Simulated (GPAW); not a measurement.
The system is ZnCdSe2.

```
CELL_PARAMETERS angstrom
4.15045 0.00000 0.00000
0.00000 4.15045 0.00000
0.00000 0.00000 5.96197
ATOMIC_POSITIONS crystal
Cd 0.00000 0.00000 0.00000
Se 0.50000 0.00000 0.27392
Se 0.00000 0.50000 0.72608
Zn 0.50000 0.50000 0.50000
```

The cell comes from a database or a generator and needn't be the stable form of this composition.

Base run:

```yaml
Program: GPAW 26.7.0
Functional: PBE
Potentials_or_basis: GPAW PAW data sets (gpaw-data 1.2.1)
Cutoff: 600 eV
Basis: pw
k_mesh: 5 × 5 × 4
Occupations: fermi-dirac, width 0.05 eV
Spin: no spin polarisation
```

Its results: band gap on the k mesh 0.78 eV, direct; pressure 1.6 GPa; largest force 0.056 eV/Å.

The run is repeated on the same cell with these changes: spin from no spin polarisation to spin-orbit coupling, no magnetisation. What comes out?

Band gap on the k mesh 0.65 eV, direct; pressure 1.6 GPa; largest force 0.056 eV/Å.

Spin-orbit coupling splits the band edges, which narrows the gap.

Caveats: spin-orbit coupling was added after a scalar SCF, so levels and gaps hold it while energy, forces, pressure and moments don't (some runs); this program's spin-orbit splittings come out too wide for heavy elements (some runs).

Run times: two timed runs behind this (PBE band structure; inputs of 4 atoms) needed 3.3 min of wall time each, on one thread of Arm Neoverse V1. The hosts were shared, so the times are rough.
